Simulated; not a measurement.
Runs of the program on Te2Pt (Moncheite). The structure is trigonal, space group P-3m1 (No. 164). Conventional cell: a = 4.010 Å, b = 4.010 Å, c = 5.201 Å, α = 90.00°, β = 90.00°, γ = 120.00°. Pt (site symmetry -3m) has 6 Te at 2.66 Å as nearest neighbours. Around Te (site symmetry 3m) lie 3 Pt at 2.66 Å.

| level | pressure (GPa) | relaxed volume (Å³/atom) |
| --- | --- | --- |
| RPBE+D4 | 0.0 | 23.48 |
| revPBE+D4 | 0.0 | 23.73 |
| PBEsol+D3(BJ) | 0.0 | 23.03 |
| RPBE+D3(BJ) | 0.0 | 19.64 |
| revPBE+D3(BJ) | 0.0 | (a) |
| PBEsol+D4 | 0.0 | 23.48 |

Alike in all rows: task relaxation of cell and atoms; potentials or basis built-in PAW; no spin polarisation; cell relaxed; k mesh 8 × 8 × 5; cutoff (eV) 420; smearing fermi-dirac 0.05 eV.

Problem. Fill in the values left out.

Solution. (a) 23.44.

Caveats: the plane-wave basis is chosen anew once the cell has moved, so the energies of steps on either side of that aren't comparable; the PAW data sets come from PBE, with cores solved anew for the run's functional, which leaves a small shift of forces and pressure; pairwise dispersion overbinds metals, which lowers pressure and volume (some runs); the volume moved by over 15 % (some runs); the volume moved by -19 % from the deposited cell, more than functionals usually miss (some runs).

Cost: 6 timed runs behind this (inputs of 3 atoms) needed 14 to 18 s of wall time each (median 15 s), on 2 threads of Intel Xeon Platinum 8175M (Skylake/Cascade Lake). Of these: RPBE+D4 cell relaxation, 14 s; PBEsol+D4 cell relaxation, 14 s; revPBE+D4 cell relaxation, 16 s; RPBE+D3(BJ) cell relaxation, 18 s. Each time covers all that its run computed. The hosts were shared, so the times are rough. The program was a development build.
